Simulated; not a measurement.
**Ir (Fm-3m), one atom moved along a line**

All numbers below come from an electronic-structure code, DFT PBE, scalar-relativistic, plane waves, PAW. The runs took a 420 eV cutoff, a Γ-centred 12×12×12 mesh and Gaussian smearing (0.15 eV). Spin–orbit coupling is left out, which can shift energies with elements as heavy as these. No spin polarisation. Energies are free energies at this smearing, counted from the undisturbed cell; pressure is positive in compression.

Zero of the scan (as given, not relaxed at this level; it stands at 9.1 GPa):

```
Ir
1.0
    -3.83940    3.83940    0.00000
    -3.83940    0.00000    3.83940
     0.00000    3.83940    3.83940
Ir
8
Cartesian
  0.0000 0.0000 0.0000
  -1.9197 1.9197 0.0000
  -1.9197 0.0000 1.9197
  0.0000 1.9197 1.9197
  -3.8394 1.9197 1.9197
  -1.9197 3.8394 1.9197
  -1.9197 1.9197 3.8394
  -3.8394 3.8394 3.8394
```

Atom 1 (Ir) is moved by x along the Cartesian unit vector (0.707, -0.707, 0.000); the cell and all other atoms stay fixed. The cell is metallic on the mesh throughout. At 9 GPa the given cell is far from its own equilibrium, so these figures belong to a strongly strained crystal.

```tsv
x (Å)	ΔE (meV/cell)
-0.4500	1940.1
-0.2250	414.5
0.0000	0.0
0.0563	24.6
0.1125	99.2
0.1688	227.5
0.2813	668.5
0.3375	998.4
0.3938	1417.8
```

Predict the pressure (GPa) at each point.

```
  x (Å) pressure (GPa)
-0.4500            19.8
-0.2250            11.6
 0.0000             9.1
 0.0563             9.2
 0.1125             9.7
 0.1688            10.5
 0.2813            13.0
 0.3375            14.9
 0.3938            17.1
```

Timing: 9 of the runs behind this (PBE single point; inputs of 8 atoms) took 13 to 82 s of wall time each (median 53 s), on 2 threads of Arm Neoverse V2 or Intel Xeon Platinum 8488C (Sapphire Rapids). Launch command: `dft run input.yaml --threads 2 --pin off --max-ram 5120MiB --backend cpu --events-out ev --progress --plain --runs-dir out`. The hosts were shared, and the program was a development build.
